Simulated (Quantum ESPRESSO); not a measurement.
# TiMo (Cmmm) in Quantum ESPRESSO: convergence with density cutoff

Aim: find how far density cutoff must go before the results for TiMo settle, at PBE. This setting moves, with any that are tied to it; all else stays.

All numbers are computed with Quantum ESPRESSO 7.5; they aren't measurements. Logs are shortened: lines on timing, memory, paths and dates and some standing lists are left out, and cuts for length are marked.

### Step 1. The crystal as given

Symmetry: Cmmm, No. 65, orthorhombic system. The conventional cell has a = 3.187 Å, b = 4.721 Å, c = 4.251 Å, α = 90.00°, β = 90.00°, γ = 90.00°. Mo (site symmetry mmm) has 4 Ti at 2.66 Å and 4 Mo at 2.85 Å as nearest neighbours. Around Ti (site symmetry mmm) lie 4 Mo at 2.66 Å and 4 Ti at 2.85 Å.

The cell comes from a database or a generator and needn't be the stable form of this composition.

### Step 2. With density cutoff 240 Ry

File pw.in:

```
&CONTROL
  calculation = 'scf'
  prefix = 'pwscf'
  outdir = './tmp'
  pseudo_dir = './pseudo'
  tprnfor = .true.
  tstress = .true.
  disk_io = 'nowf'
/
&SYSTEM
  ibrav = 0
  nat = 2
  ntyp = 2
  ecutwfc = 60
  ecutrho = 240
  nbnd = 20
  occupations = 'smearing'
  smearing = 'mv'
  degauss = 0.00367493
/
&ELECTRONS
  conv_thr = 4d-10
  electron_maxstep = 120
  mixing_beta = 0.5
/
ATOMIC_SPECIES
Mo    95.9500 Mo_ONCV_PBE-1.0.oncvpsp.upf
Ti    47.8670 ti_pbe_v1.4.uspp.F.UPF
CELL_PARAMETERS angstrom
   1.5935720000   -2.3604228448    0.0000000000
   1.5935720000    2.3604228448    0.0000000000
   0.0000000000    0.0000000000    4.2507215034
ATOMIC_POSITIONS crystal
Mo     0.0000000000    0.0000000000    0.0000000000
Ti     0.5000000000    0.5000000000    0.5000000000
K_POINTS automatic
10 10 6 0 0 0
```

Potentials or basis: SSSP 1.3 efficiency PBE.

The run is started by

```bash
OMP_NUM_THREADS=1 pw.x -in pw.in > pw.out
```

pw.out:

```text
This program is part of the open-source Quantum ESPRESSO suite
     for quantum simulation of materials; please cite
[... 9 lines left out ...]
     --------------------
     sticks:   dense  smooth     PW     G-vecs:    dense   smooth      PW
     Sum         511     511    173                13557    13557    2547

     Using Slab Decomposition

     bravais-lattice index     =            0
     lattice parameter (alat)  =       5.3819  a.u.
     unit-cell volume          =     215.7997 (a.u.)^3
     number of atoms/cell      =            2
     number of atomic types    =            2
     number of electrons       =        26.00
     number of Kohn-Sham states=           20
     kinetic-energy cutoff     =      60.0000  Ry
     charge density cutoff     =     240.0000  Ry
     scf convergence threshold =      4.0E-10
     mixing beta               =       0.5000
     number of iterations used =            8  plain     mixing
     Exchange-correlation=  SLA  PW   PBX  PBC
                           (   1   4   3   4   0   0   0)

     celldm(1)=   5.381928  celldm(2)=   0.000000  celldm(3)=   0.000000
     celldm(4)=   0.000000  celldm(5)=   0.000000  celldm(6)=   0.000000

     crystal axes: (cart. coord. in units of alat)
               a(1) = (   0.559542  -0.828802   0.000000 )
               a(2) = (   0.559542   0.828802   0.000000 )
               a(3) = (   0.000000   0.000000   1.492532 )

     reciprocal axes: (cart. coord. in units 2 pi/alat)
               b(1) = (  0.893588 -0.603280  0.000000 )
               b(2) = (  0.893588  0.603280 -0.000000 )
               b(3) = ( -0.000000  0.000000  0.670002 )

     PseudoPot. # 1 for Mo read from file:
     Mo_ONCV_PBE-1.0.oncvpsp.upf
     Pseudo is Norm-conserving, Zval = 14.0
     Generated using ONCVPSP code by D. R. Hamann
     Using radial grid of 1526 points,  6 beta functions with:
                l(1) =   0
                l(2) =   0
                l(3) =   1
                l(4) =   1
                l(5) =   2
                l(6) =   2

     PseudoPot. # 2 for Ti read from file:
     ti_pbe_v1.4.uspp.F.UPF
     Pseudo is Ultrasoft + core correction, Zval = 12.0
     Generated by new atomic code, or converted to UPF format
     Using radial grid of  851 points,  6 beta functions with:
                l(1) =   0
                l(2) =   0
                l(3) =   1
                l(4) =   1
                l(5) =   2
                l(6) =   2
     Q(r) pseudized with  6 coefficients,  rinner =    1.000   1.000   1.000
                                                       1.000   1.000

     atomic species   valence    mass     pseudopotential
     Mo               14.00    95.95000     Mo( 1.00)
     Ti               12.00    47.86700     Ti( 1.00)

      8 Sym. Ops., with inversion, found

   Cartesian axes

     site n.     atom                  positions (alat units)
         1        Mo     tau(   1) = (   0.0000000   0.0000000   0.0000000  )
         2        Ti     tau(   2) = (   0.5595420   0.0000000   0.7462660  )

     number of k points=   124  Marzari-Vanderbilt smearing, width (Ry)=  0.0037

     Number of k-points >= 100: set verbosity='high' to print them.

     Dense  grid:    13557 G-vectors     FFT dimensions: (  27,  27,  40)

     Check: negative core charge=   -0.000007

     Initial potential from superposition of free atoms

     starting charge      24.9990, renormalised to      26.0000

     negative rho (up, down):  1.589E-03 0.000E+00
     Starting wfcs are   20 randomized atomic wfcs

     Self-consistent Calculation

     iteration #  1     ecut=    60.00 Ry     beta= 0.50
     Davidson diagonalization with overlap
     ethr =  1.00E-02,  avg # of iterations =  3.1

     negative rho (up, down):  2.436E-04 0.000E+00

     total energy              =    -254.28632937 Ry
     estimated scf accuracy    <       3.64671392 Ry

     iteration #  2     ecut=    60.00 Ry     beta= 0.50
     Davidson diagonalization with overlap
     ethr =  1.00E-02,  avg # of iterations =  2.8

     negative rho (up, down):  7.317E-04 0.000E+00

     total energy              =    -255.70703029 Ry
     estimated scf accuracy    <      13.03309868 Ry

     iteration #  3     ecut=    60.00 Ry     beta= 0.50
     Davidson diagonalization with overlap
     ethr =  1.00E-02,  avg # of iterations =  2.1

     negative rho (up, down):  7.094E-04 0.000E+00

     total energy              =    -256.61627567 Ry
     estimated scf accuracy    <       1.39358558 Ry

     iteration #  4     ecut=    60.00 Ry     beta= 0.50
     Davidson diagonalization with overlap
     ethr =  5.36E-03,  avg # of iterations =  1.0

     negative rho (up, down):  8.538E-04 0.000E+00

     total energy              =    -256.54562104 Ry
     estimated scf accuracy    <       1.48031368 Ry

     iteration #  5     ecut=    60.00 Ry     beta= 0.50
     Davidson diagonalization with overlap
     ethr =  5.36E-03,  avg # of iterations =  1.1

     negative rho (up, down):  1.491E-03 0.000E+00

     total energy              =    -256.27056281 Ry
     estimated scf accuracy    <       1.05681607 Ry

     iteration #  6     ecut=    60.00 Ry     beta= 0.50
     Davidson diagonalization with overlap
     ethr =  4.06E-03,  avg # of iterations =  1.8

     negative rho (up, down):  1.203E-03 0.000E+00

     total energy              =    -256.39657717 Ry
     estimated scf accuracy    <       0.14001406 Ry

     iteration #  7     ecut=    60.00 Ry     beta= 0.50
     Davidson diagonalization with overlap
     ethr =  5.39E-04,  avg # of iterations =  1.7

     negative rho (up, down):  1.198E-03 0.000E+00

     total energy              =    -256.40849595 Ry
     estimated scf accuracy    <       0.00973705 Ry

     iteration #  8     ecut=    60.00 Ry     beta= 0.50
     Davidson diagonalization with overlap
     ethr =  3.75E-05,  avg # of iterations =  2.9

     negative rho (up, down):  1.050E-03 0.000E+00

     total energy              =    -256.40425448 Ry
     estimated scf accuracy    <       0.05015718 Ry
[... 41 lines left out ...]
     negative rho (up, down):  9.763E-04 0.000E+00

     total energy              =    -256.40808442 Ry
     estimated scf accuracy    <       0.00002431 Ry

     iteration # 14     ecut=    60.00 Ry     beta= 0.50
     Davidson diagonalization with overlap
     ethr =  4.96E-08,  avg # of iterations =  1.1

     negative rho (up, down):  9.778E-04 0.000E+00

     total energy              =    -256.40808503 Ry
     estimated scf accuracy    <       0.00000200 Ry

     iteration # 15     ecut=    60.00 Ry     beta= 0.50
     Davidson diagonalization with overlap
     ethr =  7.71E-09,  avg # of iterations =  1.8

     negative rho (up, down):  9.778E-04 0.000E+00

     total energy              =    -256.40808534 Ry
     estimated scf accuracy    <       0.00000018 Ry

     iteration # 16     ecut=    60.00 Ry     beta= 0.50
     Davidson diagonalization with overlap
     ethr =  6.94E-10,  avg # of iterations =  1.7

     negative rho (up, down):  9.780E-04 0.000E+00

     total energy              =    -256.40808535 Ry
     estimated scf accuracy    <       0.00000002 Ry

     iteration # 17     ecut=    60.00 Ry     beta= 0.50
     Davidson diagonalization with overlap
     ethr =  6.08E-11,  avg # of iterations =  2.0

     negative rho (up, down):  9.780E-04 0.000E+00

     total energy              =    -256.40808536 Ry
     estimated scf accuracy    <          6.5E-10 Ry

     iteration # 18     ecut=    60.00 Ry     beta= 0.50
     Davidson diagonalization with overlap
     ethr =  2.48E-12,  avg # of iterations =  2.0

     negative rho (up, down):  9.780E-04 0.000E+00

     End of self-consistent calculation

     Number of k-points >= 100: set verbosity='high' to print the bands.

     the Fermi energy is    17.2719 ev

!    total energy              =    -256.40808536 Ry
     estimated scf accuracy    <          1.2E-10 Ry
     smearing contrib. (-TS)   =       0.00002034 Ry
     internal energy E=F+TS    =    -256.40810570 Ry

     The total energy is F=E-TS. E is the sum of the following terms:
     one-electron contribution =     -59.49972991 Ry
     hartree contribution      =      42.24522791 Ry
     xc contribution           =     -33.74997133 Ry
     ewald contribution        =    -205.40363237 Ry

     convergence has been achieved in  18 iterations

     negative rho (up, down):  9.780E-04 0.000E+00

     Forces acting on atoms (cartesian axes, Ry/au):

     atom    1 type  1   force =     0.00000000    0.00000000    0.00000000
     atom    2 type  2   force =     0.00000000    0.00000000    0.00000000

     Total force =     0.000000     Total SCF correction =     0.000000

     Computing stress (Cartesian axis) and pressure

     negative rho (up, down):  9.780E-04 0.000E+00
          total   stress  (Ry/bohr**3)                   (kbar)     P=       -5.59
  -0.00001738  -0.00000000   0.00000000           -2.56       -0.00        0.00
   0.00000000  -0.00013871   0.00000000            0.00      -20.40        0.00
   0.00000000   0.00000000   0.00004216            0.00        0.00        6.20

=------------------------------------------------------------------------------=
   JOB DONE.
=------------------------------------------------------------------------------=
```

Wall time 1.7 min (1 thread of Arm Neoverse V1, shared host); peak memory 0.14 GiB.

Results:

| Item | Value |
| --- | --- |
| Free energy | -3488.6097 eV |
| Pressure | -0.6 GPa |
| Band gap on the k mesh | none (metal or under the smearing width) |

### Step 3. With density cutoff 300 Ry

pw.in: that of step 2 with these lines changed.

```diff
@@ -14,3 +14,3 @@
   ecutwfc = 60
-  ecutrho = 240
+  ecutrho = 300
   nbnd = 20
```

Potentials or basis: SSSP 1.3 efficiency PBE.

The run is started by

```bash
OMP_NUM_THREADS=1 pw.x -in pw.in > pw.out
```

It took 1.8 min on 1 thread of Arm Neoverse V1, shared host; peak memory 0.16 GiB.

Results:

```yaml
Free_energy: -3488.6098 eV
Pressure: -0.6 GPa
Band_gap_on_the_k_mesh: none (metal or under the smearing width)
```

### Step 4. With density cutoff 360 Ry

pw.in: that of step 3 with these lines changed.

```diff
@@ -14,3 +14,3 @@
   ecutwfc = 60
-  ecutrho = 300
+  ecutrho = 360
   nbnd = 20
```

The run is started by

```bash
OMP_NUM_THREADS=1 pw.x -in pw.in > pw.out
```

Wall time 1.8 min (1 thread of Arm Neoverse V1, shared host); peak memory 0.18 GiB.

What came out:

```
Free energy            : -3488.6098 eV
Pressure               : -0.6 GPa
Band gap on the k mesh : none (metal or under the smearing width)
```

### Step 5. With density cutoff 420 Ry

pw.in: that of step 4 with these lines changed.

```diff
@@ -14,3 +14,3 @@
   ecutwfc = 60
-  ecutrho = 360
+  ecutrho = 420
   nbnd = 20
```

The run is started by

```bash
OMP_NUM_THREADS=1 pw.x -in pw.in > pw.out
```

Wall time 1.8 min (1 thread of Arm Neoverse V1, shared host); peak memory 0.2 GiB.

What came out:

* Free energy: -3488.6098 eV
* Pressure: -0.6 GPa
* Band gap on the k mesh: none (metal or under the smearing width)

### Step 6. With density cutoff 480 Ry

pw.in: that of step 5 with these lines changed.

```diff
@@ -14,3 +14,3 @@
   ecutwfc = 60
-  ecutrho = 420
+  ecutrho = 480
   nbnd = 20
```

Potentials or basis: SSSP 1.3 efficiency PBE.

The run is started by

```bash
OMP_NUM_THREADS=1 pw.x -in pw.in > pw.out
```

Wall time 1.8 min (1 thread of Arm Neoverse V1, shared host); peak memory 0.22 GiB.

The run converged. Its results:

* Free energy: -3488.6098 eV
* Pressure: -0.6 GPa
* Band gap on the k mesh: none (metal or under the smearing width)

### Step 7. With density cutoff 600 Ry

pw.in: that of step 6 with these lines changed.

```diff
@@ -14,3 +14,3 @@
   ecutwfc = 60
-  ecutrho = 480
+  ecutrho = 600
   nbnd = 20
```

The run is started by

```bash
OMP_NUM_THREADS=1 pw.x -in pw.in > pw.out
```

It took 1.8 min on 1 thread of Arm Neoverse V1, shared host; peak memory 0.28 GiB.

Results (log left out):

| Property | Result |
| --- | --- |
| Free energy | -3488.6098 eV |
| Pressure | -0.6 GPa |
| Band gap on the k mesh | none (metal or under the smearing width) |

### Step 8. With density cutoff 720 Ry

pw.in: that of step 7 with these lines changed.

```diff
@@ -14,3 +14,3 @@
   ecutwfc = 60
-  ecutrho = 600
+  ecutrho = 720
   nbnd = 20
```

The run is started by

```bash
OMP_NUM_THREADS=1 pw.x -in pw.in > pw.out
```

It took 1.9 min on 1 thread of Arm Neoverse V1, shared host; peak memory 0.34 GiB.

The run converged. Its results:

```yaml
Free_energy: -3488.6099 eV
Pressure: -0.6 GPa
Band_gap_on_the_k_mesh: none (metal or under the smearing width)
```

### Step 9. With density cutoff 960 Ry

pw.in: that of step 8 with these lines changed.

```diff
@@ -14,3 +14,3 @@
   ecutwfc = 60
-  ecutrho = 720
+  ecutrho = 960
   nbnd = 20
```

Potentials or basis: SSSP 1.3 efficiency PBE.

The run is started by

```bash
OMP_NUM_THREADS=1 pw.x -in pw.in > pw.out
```

It took 2 min on 1 thread of Arm Neoverse V1, shared host; peak memory 0.47 GiB.

Results (log left out):

| Property | Result |
| --- | --- |
| Free energy | -3488.6099 eV |
| Pressure | -0.6 GPa |
| Band gap on the k mesh | none (metal or under the smearing width) |

### Step 10. The series at a glance

| density cutoff | energy less the tightest run, at zero smearing (meV/atom) | SCF cycles | CPU time (s) | peak memory (GiB) |
| --- | --- | --- | --- | --- |
| 240 Ry | 0.07 | 18 | 100 | 0.14 |
| 300 Ry | 0.04 | 18 | 110 | 0.16 |
| 360 Ry | 0.00 | 18 | 110 | 0.18 |
| 420 Ry | 0.01 | 18 | 110 | 0.2 |
| 480 Ry | 0.00 | 18 | 110 | 0.22 |
| 600 Ry | 0.00 | 18 | 110 | 0.28 |
| 720 Ry | -0.01 | 18 | 110 | 0.34 |
| 960 Ry | 0.00 | 18 | 120 | 0.47 |

Against the tightest run, the energy stays within 1 meV/atom from 240 Ry on. The tightest run that finished is the yardstick and may itself not be fully converged.
